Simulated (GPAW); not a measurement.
A calculation with GPAW 26.7.0 of SiRu (native input, structure from a P1 CIF):

Contents of run.py:

```python
from ase.io import read
from gpaw import PW
from gpaw.dft import DFT

atoms = read('SiRu.cif')

dft = DFT(atoms,
          mode=PW(600),
          xc='PBE',
          kpts={'size': (9, 9, 9), 'gamma': True},
          occupations={'name': 'fermi-dirac', 'width': 0.05},
          nbands=20,
          convergence={'density': 1e-05, 'energy': 1e-05},
          maxiter=150,
          txt='gpaw.txt')
print(f'Energy: {dft.calculate_energy():.6f} eV')
print('Forces (eV/A):')
print(dft.calculate_forces().round(4))
print('Stress (eV/A^3):', dft.calculate_stress().round(6))
dft.write_gpw_file('gs.gpw')
```

Contents of SiRu.cif:

```cif
data_SiRu
_cell_length_a 2.91612407
_cell_length_b 2.91612407
_cell_length_c 2.91612407
_cell_angle_alpha 90.00000000
_cell_angle_beta 90.00000000
_cell_angle_gamma 90.00000000
_space_group_name_H-M_alt 'P1'
_space_group_name_Hall 'P 1'
_space_group_IT_number 1
loop_
_space_group_symop_operation_xyz
'x,y,z'
loop_
_atom_site_label
_atom_site_type_symbol
_atom_site_symmetry_multiplicity
_atom_site_Wyckoff_symbol
_atom_site_fract_x
_atom_site_fract_y
_atom_site_fract_z
_atom_site_occupancy
Ru1 Ru 1 a 0.0000000000 0.0000000000 0.0000000000 1
Si1 Si 1 a 0.5000000000 0.5000000000 0.5000000000 1
```

Potentials or basis: GPAW PAW data sets (gpaw-data 1.2.1), pw.

Command:

```sh
$ OMP_NUM_THREADS=1 python run.py
```

The cell comes from a database or a generator and needn't be the stable form of this composition.

**Question.** Write the same calculation in another form: ASE script, structure typed inline.

**Answer.** As run:

File run.py:

```python
from ase import Atoms
from ase.dft.bandgap import bandgap
from ase.io import write
from ase.units import Bohr, GPa
from gpaw import GPAW, PW
from gpaw.elf import elf_from_dft_calculation

atoms = Atoms(['Ru', 'Si'],
              cell=[[2.91612407, 0.0, 0.0],
                    [0.0, 2.91612407, 0.0],
                    [0.0, 0.0, 2.91612407]],
              scaled_positions=[[0.0, 0.0, 0.0],
                                [0.5, 0.5, 0.5]],
              pbc=True)

calc = GPAW(mode=PW(600),
            xc='PBE',
            kpts={'size': (9, 9, 9), 'gamma': True},
            occupations={'name': 'fermi-dirac', 'width': 0.05},
            nbands=20,
            convergence={'density': 1e-05, 'energy': 1e-05},
            maxiter=150,
            txt='gpaw.txt')
atoms.calc = calc
energy = atoms.get_potential_energy()
forces = atoms.get_forces()
stress = atoms.get_stress()
calc.write('gs.gpw')
write('result.traj', atoms)
print(f'Energy: {energy:.6f} eV')
print('Forces (eV/A):')
print(forces.round(4))
print('Stress (GPa):', (stress / GPa).round(3))
print('Fermi level:', round(calc.get_fermi_level(), 4), 'eV')
print(f'Gap: {bandgap(calc)[0]:.4f} eV, direct: {bandgap(calc, direct=True)[0]:.4f} eV')

# fields on the real-space grid
write('density.cube', atoms, data=calc.get_pseudo_density() * Bohr**3)
write('potential.cube', atoms, data=calc.get_electrostatic_potential())
write('elf.cube', atoms, data=elf_from_dft_calculation(calc).data)
```

Potentials or basis: GPAW PAW data sets (gpaw-data 1.2.1), pw.

Launch:

```console
$ OMP_NUM_THREADS=1 python run.py
```

Both were run:

|  | native input, structure from a P1 CIF | ASE script, structure typed inline |
| --- | --- | --- |
| Pressure | 6.9 GPa | 6.9 GPa |
| Band gap on the k mesh | none (metal or under the smearing width) | none (metal or under the smearing width) |

Keys that steer only the numerical path or the files written may differ.

Time and hardware: of two timed runs behind this (PBE single point; inputs of 2 atoms), the shorter needed 7.8 s of wall time and the longer 15 s, on one thread of Arm Neoverse V1 or Intel Xeon 6975P-C (Granite Rapids). The hosts were shared, so the times are rough.
